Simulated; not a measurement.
The system is Mn3Si.

```
Mn Si
1.0
     0.00000    2.86100    2.86100
     2.86100    0.00000    2.86100
     2.86100    2.86100    0.00000
Mn Si
3 1
Direct
  0.75000 0.75000 0.75000
  0.25000 0.25000 0.25000
  0.50000 0.50000 0.50000
  0.00000 0.00000 0.00000
```

Base run:

| Quantity | Value |
| --- | --- |
| Program | unnamed code |
| Functional | PBE |
| Potentials or basis | built-in PAW |
| Cutoff | 420 eV (not typed: the program's choice for these potentials) |
| k mesh | 7 × 7 × 7 |
| Occupations | fermi-dirac, width 0.05 eV |
| Spin | collinear spin, ferromagnetic start |
| Starting moments | [1.0, 1.0, 1.0, 0.0] μB |
| Fixed moment | 3 μB |

Its results: pressure -12.0 GPa; site moments Mn +0.54, +1.85; Si -0.01 μB.

Task: The run is repeated on the same cell with these changes: fixed moment from 3 μB to 9 μB; moments at the start from [1.0, 1.0, 1.0, 0.0] to [3.0, 3.0, 3.0, 0.0]. What comes out?

Result: Pressure 19.9 GPa; site moments Mn +2.86, +2.85; Si -0.06 μB.

Caveats: the total moment is fixed, so each spin has its own Fermi level; the thresholds are loose for stress.

Time and hardware: of two timed runs behind this (PBE single point; inputs of 4 atoms), the shorter needed 3.2 s of wall time and the longer 3.3 s, on 2 threads of Arm Neoverse V1. The hosts were shared, so the times are rough. The program was a development build.
